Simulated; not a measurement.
# Settings and field gradients in CdS

Cell: an entry of the Crystallography Open Database (COD), ions relaxed with PBE at fixed cell.

```yaml
crystal:
  lattice:
    - [4.15000, 0.00000, 0.00000]
    - [-2.07500, 3.59401, 0.00000]
    - [0.00000, 0.00000, 6.73700]
  atoms:
    - { symbol: Cd, position: [0.33333, 0.66667, 0.99897] }
    - { symbol: Cd, position: [0.66667, 0.33333, 0.49897] }
    - { symbol: S, position: [0.33333, 0.66667, 0.37603] }
    - { symbol: S, position: [0.66667, 0.33333, 0.87603] }
```

Atom numbers follow the list; atoms alike are taken as one site, whose name carries the number of the first.

Reference run. Computed with an electronic-structure code: DFT, PBE, plane waves and PAW, scalar-relativistic, 420 eV cutoff, Γ-centred 8×8×4 k-points, Fermi–Dirac smearing 0.02 eV.

It gives V_zz (10²¹ V/m²) Cd 0.29 (η 0.00), among others. Each of these runs changes the input as listed (caps on SCF iterations aside):

A. kpoints.mp_grid.grid: [8, 8, 4] → [5, 5, 3]
B. hamiltonian.xc: pbe → pbesol; basis.ecutwfc: not typed → 700 eV

Task: How does each run end, and how far do the gradients move?

Result: 

```json
{"run": "A", "Cd V_zz (η)": "0.33 (0.00)", "largest change of a gradient tensor, all atoms": "0.07", "note": "converged; mesh coarser than the reference's"}
{"run": "B", "Cd V_zz (η)": "0.27 (0.00)", "largest change of a gradient tensor, all atoms": "0.02", "note": "converged; another functional"}
```

Run A moves them most, on S (V_zz from -0.071 to <0.005).

On the reference run: Without spin–orbit coupling (the program notes it for Cd) the gradients can shift by some per cent, and by up to a factor of two, as the program warns.

Timing: 3 timed runs behind this (inputs of 4 atoms) needed 4.8 to 20 s of wall time each, on one thread of Arm Neoverse V1. Launch command: `dft run input.yaml --threads 1 --pin off --max-ram 3072MiB --backend cpu --events-out ev --progress --plain --runs-dir out`. The hosts were shared, and the program was a development build.
